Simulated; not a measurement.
# Ba2H3I (P-3m1): equation of state

Aim: energy against volume of Ba2H3I in PBE, for its equilibrium volume and stiffness.

Everything below comes from runs of the program. Logs are shortened: lines on timing, memory, paths and dates and some standing lists are left out, and cuts for length are marked.

## (1) Starting point

It takes space group P-3m1 (No. 164, trigonal). Conventional cell: a = 4.536 Å, b = 4.536 Å, c = 8.120 Å, α = 90.00°, β = 90.00°, γ = 120.00°. Ba (site symmetry 3m) has 7 H at 2.64 to 3.02 Å as nearest neighbours. I (site symmetry -3m) has 6 Ba at 3.66 Å and 8 H at 3.90 to 4.06 Å as nearest neighbours. H (site symmetry -3m) is surrounded by 6 H at 2.87 Å and 6 Ba at 3.02 Å. H (site symmetry 3m) is surrounded by 4 Ba at 2.64 to 2.67 Å and 3 H at 2.87 Å.

The cell comes from a database or a generator and needn't be the stable form of this composition.

## (2) Single point, PBE, 22.67 Å³/atom (volume scaled by 0.94)

The input, input.yaml:

```yaml
crystal:
  lattice:
    - [4.4437975893, 0.0, 0.0]
    - [-2.2218987947, 3.8484416017, 0.0]
    - [0.0, 0.0, 7.9538024249]
  atoms:
    - { symbol: Ba, position: [0.3333333333, 0.6666666667, 0.31528062] }
    - { symbol: Ba, position: [0.6666666667, 0.3333333333, 0.68471938] }
    - { symbol: I, position: [0.0, 0.0, 0.0] }
    - { symbol: H, position: [0.0, 0.0, 0.5] }
    - { symbol: H, position: [0.3333333333, 0.6666666667, 0.64389948] }
    - { symbol: H, position: [0.6666666667, 0.3333333333, 0.35610052] }
hamiltonian:
  xc: pbe
  pseudopotentials: { kind: paw }
kpoints:
  mp_grid: { grid: [7, 7, 4] }
scf:
  occupations: { method: fermi_dirac, width: 0.05 }
output:
  forces: true
  stress: true
  eigenvalues: true
```

Potentials or basis: built-in PAW.

Command:

```console
$ dft run input.yaml --threads 2 --pin off --max-ram 5120MiB --backend cpu --events-out ev --progress --plain --runs-dir out
```

What it wrote:

```text
Warning: RAYON_NUM_THREADS=2 ignored (pool sized by the plan → 2); use --threads N
Engine: dft, aarch64-unknown-linux-gnu
Pseudopotentials: kind: paw
Pseudopotential: Ba, paw, valence charge 10, recommended cutoff 420 eV (normal), Ba.paw
Pseudopotential: I, paw, valence charge 17, recommended cutoff 420 eV (normal), I.paw
Pseudopotential: H, paw, valence charge 1, recommended cutoff 420 eV (normal), H.paw
Functional definition: PBE
  parameter kappa = 0.804
  parameter beta = 0.06672455060314922
  exchange = pbe_x(kappa = kappa, mu = beta*pi^2/3)
  correlation = pbe_c(beta = beta)
Crystal: 6 atoms, lattice volume = 136.024 Å³
Basis set: ecut = 420 eV, 2697 PW (Γ), exchange–correlation on 60×60×108 points (8 copies of the dense FFT grid, shifted against one another)
Bands: 26, of which v1, the nominal top of the filled ones, is band 20 counted from 1 (19 counted from 0)
Symmetry: 12 space group operations
Space group: P-3m1 (ITA 164), of the structure as read, at distance tolerance 5.1e-5 Å
k-points: 28 of 196
Non-local potential: Ba, projectors of the file, l = 0: 3, l = 1: 2, l = 2: 2, l = 3: 2
Non-local potential: I, projectors of the file, l = 0: 2, l = 1: 2, l = 2: 2, l = 3: 2
Non-local potential: H, projectors of the file, l = 0: 2, l = 1: 1
PAW form: soft (Blöchl's): semilocal exchange-correlation on the pseudo side does not see the compensation charge
PAW one-centre angular grid: Ba, 194 points (default); XC on 64 Gauss nodes
PAW one-centre angular grid: I, 590 points (default); XC on 64 Gauss nodes
PAW one-centre angular grid: H, 110 points (default); XC on 64 Gauss nodes
Initial density: superposition of atomic densities (neutral atoms: chi_scale 0, normalization atom), corrected by the library's trained network
Initial wavefunctions: pseudopotential atomic-orbital guess
Functional: x = pbe(κ = 0.804, μ = 0.2195149727645171), c = pbe(β = 0.06672455060314922)
SCF iter   1: F=—  HF=-19464.901677 eV  |F-HF|=—  |Δ(HF+E_count)|=         —  Δρ=1.43e-3  dr2=3.31e-3  ethr=1.77e-3  ⟨swp⟩=10.2  Hψ=4322  notcnv=0
preconditioner: auto → Resta (q_TF=auto, 2.225 Å⁻¹)  ε∞=3.0  [insulator: Δε(μ)=2.367 eV  Ē_g=11.591 eV  σ=0.050 eV  W_gap=1.00  n_scr=22 (ndim 8)  ℏωp=16.2 eV  f_vac=0.000  D(μ)=0.00/eV (n_scr^D=0)  ε∞_Penn≈3.0]
SCF iter   2: F=—  HF=-19464.902453 eV  |F-HF|=—  |Δ(HF+E_count)|=   7.76e-4  Δρ=7.72e-4  dr2=9.66e-4  ethr=8.28e-6  ⟨swp⟩=2.1  Hψ=1573  notcnv=0  defer=19
SCF iter   3: F=—  HF=-19464.902910 eV  |F-HF|=—  |Δ(HF+E_count)|=   4.57e-4  Δρ=2.37e-4  dr2=7.56e-5  ethr=2.41e-6  ⟨swp⟩=2.0  Hψ=1058  notcnv=0  defer=19
SCF iter   4: F=—  HF=-19464.902928 eV  |F-HF|=—  |Δ(HF+E_count)|=   1.78e-5  Δρ=9.91e-5  dr2=1.21e-5  ethr=1.89e-7  ⟨swp⟩=2.0  Hψ=1236  notcnv=0  defer=19
SCF iter   5: F=—  HF=-19464.902936 eV  |F-HF|=—  |Δ(HF+E_count)|=   7.72e-6  Δρ=1.52e-5  dr2=3.53e-7  ethr=3.02e-8  ⟨swp⟩=2.0  Hψ=1066  notcnv=0  defer=19
SCF iter   6: F=-19464.902936 eV  HF=-19464.902936 eV  |F-HF|=1.00e-8  |Δ(HF+E_count)|=   2.61e-7  Δρ=3.96e-6  dr2=3.68e-8  ethr=2.50e-10  ⟨swp⟩=12.3  Hψ=4608  notcnv=0
SCF 1 converged in 6 iterations: F = -19464.902936 eV  dr2 = 3.68e-8
SCF converged after 6 iterations
Free energy (F): -19464.902936 eV
Harris-Foulkes:  -19464.902936 eV  (|F-HF|=1.00e-8)
Internal energy: -19464.902936 eV  (E = F + TS)
E sigma→0 (E₀):  -19464.902936 eV
Fermi energy:    8.223643 eV
--- Per-component energies (eV) ---
  E_band       = -480.684646
  E_kinetic    = 567.997370
  E_local      = -2781.211250  (includes V_loc(G=0)·N_el)
  E_nonlocal   = 27.865480
  E_hartree    = 1316.730860
  E_xc         = -493.275135
  E_vxc        = -437.466986  (∫ρ·V_xc dr)
  E_paw        = -15270.140217  (= ΣΔE_a)
  E_vpaw       = -491.336489  (= ΣTr[D̂ρ^β])
  E_aug_tail   = -0.003452  (compensation charges beyond the density's cutoff)
  E_ewald      = -2832.866592
  E_smearing   = -0.000000  (= −TS)
  E_closure    = -0.000000  (closes the sum)
  Σ components = -19464.902936   (vs F -19464.902936, Δ=0.00e0)
--- Forces (eV/Å), atoms counted from 1 ---
  atom   1  Ba    -0.00000000     0.00000000    -0.01203046
  atom   2  Ba     0.00000000    -0.00000000     0.01203046
  atom   3  I      0.00000000    -0.00000000     0.00000000
  atom   4  H     -0.00000000     0.00000000     0.00000000
  atom   5  H      0.00000000    -0.00000000     0.00961813
  atom   6  H     -0.00000000     0.00000000    -0.00961813
  max |Σ_I F_I| component: 1.89e-17 eV/Å
--- Stress (GPa, compression-positive) ---
        1.560607      -0.000000       0.000000
       -0.000000       1.560607       0.000000
        0.000000       0.000000       1.734951
  P = ⅓ Tr σ = 1.6187 GPa (16.187 kbar)
--- Band table (eV; the first three rows and the last of 28) ---
  k-point 0: bands = ["-38.1407", "-38.1378", "-38.1378", "-38.1182", "-38.1182", "-20.0050", "-19.8956", "-6.4864", "-5.0928", "-5.0494", "-5.0494", "-5.0240", "-4.9064", "-4.9064", "3.3883", "3.6079", "4.8488", "4.8488", "4.9004", "7.0418", "9.8541", "9.9585", "9.9585", "10.0525", "10.0525", "11.2410"]
  k-point 1: bands = ["-38.1407", "-38.1378", "-38.1378", "-38.1182", "-38.1182", "-20.0040", "-19.8966", "-6.4236", "-5.4584", "-5.0501", "-5.0501", "-4.9057", "-4.9057", "-4.7048", "2.9236", "4.1070", "4.8386", "4.8386", "4.9369", "7.0585", "9.8492", "9.8492", "9.9556", "10.2838", "10.2838", "11.2373"]
  k-point 2: bands = ["-38.1407", "-38.1378", "-38.1378", "-38.1182", "-38.1182", "-20.0031", "-19.8976", "-6.3401", "-5.6668", "-5.0508", "-5.0508", "-4.9049", "-4.9049", "-4.5634", "2.7014", "4.3477", "4.8286", "4.8286", "4.9934", "7.0794", "9.7680", "9.7681", "10.0614", "10.6223", "10.6223", "10.9771"]
  k-point 27: bands = ["-38.1405", "-38.1378", "-38.1378", "-38.1181", "-38.1180", "-19.9219", "-19.9025", "-6.0788", "-5.6249", "-5.5173", "-5.4141", "-5.0456", "-5.0118", "-4.7877", "3.5161", "3.8485", "3.9074", "5.1611", "5.2671", "5.2792", "10.2369", "10.4594", "10.4980", "11.3774", "12.0267", "12.3252"]
```

Run time: 3.4 s. Hardware: 2 threads of Arm Neoverse V2, shared host; peak memory 0.42 GiB.

Results:

| Quantity | Value |
| --- | --- |
| Free energy | -19464.9029 eV |
| Pressure | 1.6 GPa |
| Largest force | 0.012 eV/Å |
| Band gap on the k mesh | 2.33 eV, indirect (least direct gap 2.69 eV) |

Caveat: odd divisions of the mesh miss points on the zone boundary, where band edges often lie, so the gap on the mesh can be too wide; spin-orbit coupling is left out, which moves the levels of the heavy elements.

## (3) Single point, PBE, 23.15 Å³/atom (volume scaled by 0.96)

Edit input.yaml of step 2 so:

```diff
@@ -2,5 +2,5 @@
   lattice:
-    - [4.4437975893, 0.0, 0.0]
-    - [-2.2218987947, 3.8484416017, 0.0]
-    - [0.0, 0.0, 7.9538024249]
+    - [4.4750929696, 0.0, 0.0]
+    - [-2.2375464849, 3.875544196, 0.0]
+    - [0.0, 0.0, 8.0098169636]
   atoms:
```

Potentials or basis: built-in PAW.

Command:

```console
$ dft run input.yaml --threads 2 --pin off --max-ram 5120MiB --backend cpu --events-out ev --progress --plain --runs-dir out
```

It took 3.2 s on 2 threads of Arm Neoverse V2, shared host; peak memory 0.42 GiB.

The run converged. Its results:

| Item | Value |
| --- | --- |
| Free energy | -19464.9257 eV |
| Pressure | 0.9 GPa |
| Largest force | 0.012 eV/Å |
| Band gap on the k mesh | 2.35 eV, indirect (least direct gap 2.68 eV) |

Caveat: odd divisions of the mesh miss points on the zone boundary, where band edges often lie, so the gap on the mesh can be too wide; spin-orbit coupling is left out, which moves the levels of the heavy elements.

## (4) Single point, PBE, 23.64 Å³/atom (volume scaled by 0.98)

Edit input.yaml of step 3 so:

```diff
@@ -2,5 +2,5 @@
   lattice:
-    - [4.4750929696, 0.0, 0.0]
-    - [-2.2375464849, 3.875544196, 0.0]
-    - [0.0, 0.0, 8.0098169636]
+    - [4.5059566551, 0.0, 0.0]
+    - [-2.2529783276, 3.9022729317, 0.0]
+    - [0.0, 0.0, 8.0650588262]
   atoms:
@@ -23 +23,5 @@
   eigenvalues: true
+  write_density: true
+  write_potential: true
+  elf: true
+  volumetric_format: npy
```

Command:

```console
$ dft run input.yaml --threads 2 --pin off --max-ram 5120MiB --backend cpu --events-out ev --progress --plain --runs-dir out
```

Wall time 4.4 s (2 threads of Arm Neoverse V2, shared host); peak memory 0.43 GiB.

The run converged. Its results:

| Item | Value |
| --- | --- |
| Free energy | -19464.9363 eV |
| Pressure | 0.3 GPa |
| Largest force | 0.036 eV/Å |
| Band gap on the k mesh | 2.36 eV, indirect (least direct gap 2.68 eV) |

Caveat: odd divisions of the mesh miss points on the zone boundary, where band edges often lie, so the gap on the mesh can be too wide; spin-orbit coupling is left out, which moves the levels of the heavy elements.

## (5) Single point, PBE, 24.12 Å³/atom

Edit input.yaml of step 4 so:

```diff
@@ -2,5 +2,5 @@
   lattice:
-    - [4.5059566551, 0.0, 0.0]
-    - [-2.2529783276, 3.9022729317, 0.0]
-    - [0.0, 0.0, 8.0650588262]
+    - [4.5364032317, 0.0, 0.0]
+    - [-2.2682016159, 3.9286404405, 0.0]
+    - [0.0, 0.0, 8.11955412]
   atoms:
@@ -23,5 +23 @@
   eigenvalues: true
-  write_density: true
-  write_potential: true
-  elf: true
-  volumetric_format: npy
```

Command:

```console
$ dft run input.yaml --threads 2 --pin off --max-ram 5120MiB --backend cpu --events-out ev --progress --plain --runs-dir out
```

Wall time 3.4 s (2 threads of Arm Neoverse V2, shared host); peak memory 0.44 GiB.

Results (log left out):

* Free energy: -19464.9360 eV
* Pressure: -0.3 GPa
* Largest force: 0.060 eV/Å
* Band gap on the k mesh: 2.37 eV, indirect (least direct gap 2.68 eV)

Caveat: odd divisions of the mesh miss points on the zone boundary, where band edges often lie, so the gap on the mesh can be too wide; spin-orbit coupling is left out, which moves the levels of the heavy elements.

## (6) Single point, PBE, 24.60 Å³/atom (volume scaled by 1.02)

Edit input.yaml of step 5 so:

```diff
@@ -2,5 +2,5 @@
   lattice:
-    - [4.5364032317, 0.0, 0.0]
-    - [-2.2682016159, 3.9286404405, 0.0]
-    - [0.0, 0.0, 8.11955412]
+    - [4.5664465128, 0.0, 0.0]
+    - [-2.2832232564, 3.9546586851, 0.0]
+    - [0.0, 0.0, 8.1733275687]
   atoms:
@@ -23 +23,5 @@
   eigenvalues: true
+  write_density: true
+  write_potential: true
+  elf: true
+  volumetric_format: npy
```

Potentials or basis: built-in PAW.

Command:

```console
$ dft run input.yaml --threads 2 --pin off --max-ram 5120MiB --backend cpu --events-out ev --progress --plain --runs-dir out
```

Run time: 4.7 s. Hardware: 2 threads of Arm Neoverse V2, shared host; peak memory 0.45 GiB.

It converged, with:

```yaml
Free_energy: -19464.9259 eV
Pressure: -0.8 GPa
Largest_force: 0.084 eV/Å
Band_gap_on_the_k_mesh: 2.36 eV, indirect (least direct gap 2.67 eV)
```

Caveat: odd divisions of the mesh miss points on the zone boundary, where band edges often lie, so the gap on the mesh can be too wide; spin-orbit coupling is left out, which moves the levels of the heavy elements.

## (7) Single point, PBE, 25.08 Å³/atom (volume scaled by 1.04)

Edit input.yaml of step 6 so:

```diff
@@ -2,5 +2,5 @@
   lattice:
-    - [4.5664465128, 0.0, 0.0]
-    - [-2.2832232564, 3.9546586851, 0.0]
-    - [0.0, 0.0, 8.1733275687]
+    - [4.5960995937, 0.0, 0.0]
+    - [-2.2980497969, 3.9803390065, 0.0]
+    - [0.0, 0.0, 8.2264026115]
   atoms:
@@ -23,5 +23 @@
   eigenvalues: true
-  write_density: true
-  write_potential: true
-  elf: true
-  volumetric_format: npy
```

Command:

```console
$ dft run input.yaml --threads 2 --pin off --max-ram 5120MiB --backend cpu --events-out ev --progress --plain --runs-dir out
```

It took 3.4 s on 2 threads of Arm Neoverse V2, shared host; peak memory 0.44 GiB.

It converged, with:

```yaml
Free_energy: -19464.9069 eV
Pressure: -1.3 GPa
Largest_force: 0.107 eV/Å
Band_gap_on_the_k_mesh: 2.34 eV, indirect (least direct gap 2.67 eV)
```

Caveat: odd divisions of the mesh miss points on the zone boundary, where band edges often lie, so the gap on the mesh can be too wide; spin-orbit coupling is left out, which moves the levels of the heavy elements.

## (8) Single point, PBE, 25.56 Å³/atom (volume scaled by 1.06)

Edit input.yaml of step 7 so:

```diff
@@ -2,5 +2,5 @@
   lattice:
-    - [4.5960995937, 0.0, 0.0]
-    - [-2.2980497969, 3.9803390065, 0.0]
-    - [0.0, 0.0, 8.2264026115]
+    - [4.6253749027, 0.0, 0.0]
+    - [-2.3126874514, 4.0056921678, 0.0]
+    - [0.0, 0.0, 8.2788014931]
   atoms:
@@ -23 +23,5 @@
   eigenvalues: true
+  write_density: true
+  write_potential: true
+  elf: true
+  volumetric_format: npy
```

Potentials or basis: built-in PAW.

Command:

```console
$ dft run input.yaml --threads 2 --pin off --max-ram 5120MiB --backend cpu --events-out ev --progress --plain --runs-dir out
```

What it wrote:

```text
Warning: RAYON_NUM_THREADS=2 ignored (pool sized by the plan → 2); use --threads N
Engine: dft, aarch64-unknown-linux-gnu
Pseudopotentials: kind: paw
Pseudopotential: Ba, paw, valence charge 10, recommended cutoff 420 eV (normal), Ba.paw
Pseudopotential: I, paw, valence charge 17, recommended cutoff 420 eV (normal), I.paw
Pseudopotential: H, paw, valence charge 1, recommended cutoff 420 eV (normal), H.paw
Functional definition: PBE
  parameter kappa = 0.804
  parameter beta = 0.06672455060314922
  exchange = pbe_x(kappa = kappa, mu = beta*pi^2/3)
  correlation = pbe_c(beta = beta)
Crystal: 6 atoms, lattice volume = 153.388 Å³
Basis set: ecut = 420 eV, 2997 PW (Γ), exchange–correlation on 64×64×120 points (8 copies of the dense FFT grid, shifted against one another)
Bands: 26, of which v1, the nominal top of the filled ones, is band 20 counted from 1 (19 counted from 0)
Symmetry: 12 space group operations
Space group: P-3m1 (ITA 164), of the structure as read, at distance tolerance 5.4e-5 Å
k-points: 28 of 196
Non-local potential: Ba, projectors of the file, l = 0: 3, l = 1: 2, l = 2: 2, l = 3: 2
Non-local potential: I, projectors of the file, l = 0: 2, l = 1: 2, l = 2: 2, l = 3: 2
Non-local potential: H, projectors of the file, l = 0: 2, l = 1: 1
PAW form: soft (Blöchl's): semilocal exchange-correlation on the pseudo side does not see the compensation charge
PAW one-centre angular grid: Ba, 194 points (default); XC on 64 Gauss nodes
PAW one-centre angular grid: I, 590 points (default); XC on 64 Gauss nodes
PAW one-centre angular grid: H, 110 points (default); XC on 64 Gauss nodes
Initial density: superposition of atomic densities (neutral atoms: chi_scale 0, normalization atom), corrected by the library's trained network
Initial wavefunctions: pseudopotential atomic-orbital guess
Functional: x = pbe(κ = 0.804, μ = 0.2195149727645171), c = pbe(β = 0.06672455060314922)
SCF iter   1: F=—  HF=-19464.878259 eV  |F-HF|=—  |Δ(HF+E_count)|=         —  Δρ=1.40e-3  dr2=4.15e-3  ethr=1.77e-3  ⟨swp⟩=10.5  Hψ=4407  notcnv=0
preconditioner: auto → Resta (q_TF=auto, 2.181 Å⁻¹)  ε∞=2.8  [insulator: Δε(μ)=2.322 eV  Ē_g=11.452 eV  σ=0.050 eV  W_gap=1.00  n_scr=22 (ndim 8)  ℏωp=15.3 eV  f_vac=0.004  D(μ)=0.00/eV (n_scr^D=0)  ε∞_Penn≈2.8]
SCF iter   2: F=—  HF=-19464.879299 eV  |F-HF|=—  |Δ(HF+E_count)|=   1.04e-3  Δρ=7.09e-4  dr2=9.93e-4  ethr=1.04e-5  ⟨swp⟩=2.1  Hψ=1528  notcnv=0  defer=23
SCF iter   3: F=—  HF=-19464.879879 eV  |F-HF|=—  |Δ(HF+E_count)|=   5.79e-4  Δρ=2.16e-4  dr2=7.94e-5  ethr=2.48e-6  ⟨swp⟩=2.3  Hψ=1126  notcnv=0  defer=23
SCF iter   4: F=—  HF=-19464.879909 eV  |F-HF|=—  |Δ(HF+E_count)|=   3.07e-5  Δρ=8.66e-5  dr2=1.16e-5  ethr=1.99e-7  ⟨swp⟩=2.0  Hψ=1248  notcnv=0  defer=23
SCF iter   5: F=—  HF=-19464.879919 eV  |F-HF|=—  |Δ(HF+E_count)|=   9.63e-6  Δρ=1.29e-5  dr2=3.84e-7  ethr=2.91e-8  ⟨swp⟩=2.0  Hψ=1051  notcnv=0  defer=23
SCF iter   6: F=-19464.879919 eV  HF=-19464.879919 eV  |F-HF|=1.73e-9  |Δ(HF+E_count)|=   2.19e-7  Δρ=4.02e-6  dr2=3.72e-8  ethr=2.50e-10  ⟨swp⟩=15.8  Hψ=6525  notcnv=0
SCF 1 converged in 6 iterations: F = -19464.879919 eV  dr2 = 3.72e-8
SCF converged after 6 iterations
Free energy (F): -19464.879919 eV
Harris-Foulkes:  -19464.879919 eV  (|F-HF|=1.73e-9)
Internal energy: -19464.879919 eV  (E = F + TS)
E sigma→0 (E₀):  -19464.879919 eV
Fermi energy:    7.066214 eV
--- Per-component energies (eV) ---
  E_band       = -528.538939
  E_kinetic    = 562.605213
  E_local      = -2951.400718  (includes V_loc(G=0)·N_el)
  E_nonlocal   = 27.130936
  E_hartree    = 1379.203043
  E_xc         = -490.966178
  E_vxc        = -434.295356  (∫ρ·V_xc dr)
  E_paw        = -15269.791416  (= ΣΔE_a)
  E_vpaw       = -490.989418  (= ΣTr[D̂ρ^β])
  E_aug_tail   = -0.003421  (compensation charges beyond the density's cutoff)
  E_ewald      = -2721.657379
  E_smearing   = -0.000000  (= −TS)
  E_closure    = 0.000000  (closes the sum)
  Σ components = -19464.879919   (vs F -19464.879919, Δ=0.00e0)
--- Forces (eV/Å), atoms counted from 1 ---
  atom   1  Ba     0.00000000     0.00000000     0.13036551
  atom   2  Ba    -0.00000000    -0.00000000    -0.13036551
  atom   3  I      0.00000000     0.00000000     0.00000000
  atom   4  H      0.00000000     0.00000000     0.00000000
  atom   5  H     -0.00000000    -0.00000000    -0.06469849
  atom   6  H      0.00000000     0.00000000     0.06469849
  max |Σ_I F_I| component: 2.78e-17 eV/Å
--- Stress (GPa, compression-positive) ---
       -1.762517      -0.000000      -0.000000
       -0.000000      -1.762517      -0.000000
       -0.000000      -0.000000      -1.578809
  P = ⅓ Tr σ = -1.7013 GPa (-17.013 kbar)
--- Band table (eV; the first three rows and the last of 28) ---
  k-point 0: bands = ["-39.1755", "-39.1711", "-39.1711", "-39.1502", "-39.1502", "-21.4753", "-21.4093", "-7.4206", "-6.5338", "-6.5338", "-6.5178", "-6.4314", "-6.4314", "-6.4115", "2.4334", "2.5301", "3.7329", "3.7329", "3.8966", "5.9002", "8.6837", "8.7426", "8.7426", "8.8275", "8.8275", "9.9515"]
  k-point 1: bands = ["-39.1755", "-39.1711", "-39.1711", "-39.1502", "-39.1502", "-21.4749", "-21.4097", "-7.3599", "-6.7776", "-6.5341", "-6.5341", "-6.4310", "-6.4310", "-6.2052", "1.9952", "3.0695", "3.7266", "3.7266", "3.8534", "5.9157", "8.6606", "8.6606", "8.7258", "9.0102", "9.0102", "9.6849"]
  k-point 2: bands = ["-39.1755", "-39.1711", "-39.1711", "-39.1502", "-39.1502", "-21.4745", "-21.4101", "-7.2611", "-6.9669", "-6.5344", "-6.5344", "-6.4307", "-6.4307", "-6.1073", "1.8108", "3.4111", "3.7202", "3.7202", "3.7570", "5.9343", "8.5947", "8.5947", "8.6965", "9.2734", "9.2734", "9.6276"]
  k-point 27: bands = ["-39.1755", "-39.1711", "-39.1711", "-39.1502", "-39.1501", "-21.4271", "-21.4152", "-7.0958", "-6.9214", "-6.8196", "-6.7693", "-6.5298", "-6.5082", "-6.2438", "2.6224", "2.8997", "2.9238", "4.0200", "4.1133", "4.2171", "8.8794", "9.1267", "9.1971", "9.9636", "10.5115", "10.7863"]
```

Run time: 4.6 s. Hardware: 2 threads of Arm Neoverse V2, shared host; peak memory 0.45 GiB.

What came out:

```yaml
Free_energy: -19464.8799 eV
Pressure: -1.7 GPa
Largest_force: 0.130 eV/Å
Band_gap_on_the_k_mesh: 2.32 eV, indirect (least direct gap 2.66 eV)
```

Caveat: odd divisions of the mesh miss points on the zone boundary, where band edges often lie, so the gap on the mesh can be too wide; spin-orbit coupling is left out, which moves the levels of the heavy elements.

## (9) Equation of state, PBE

Potentials or basis: built-in PAW.

This step only gathers the single runs of the series.

Results:

```yaml
Equilibrium_volume: 23.86 Å³/atom
Bulk_modulus_at_fixed_shape_and_positions: 28 GPa
Pressure_derivative_of_the_bulk_modulus: 4.2
```

Energy against volume, from the lowest point:
| volume (Å³/atom) | energy (meV/atom) |
| --- | --- |
| 22.671 | 5.57 |
| 23.153 | 1.77 |
| 23.635 | 0.00 |
| 24.118 | 0.05 |
| 24.600 | 1.73 |
| 25.082 | 4.90 |
| 25.565 | 9.40 |

Caveat: the cell was scaled at fixed shape and fractional positions, which overstates the stiffness of a crystal with free parameters, most of all of layers and chains.
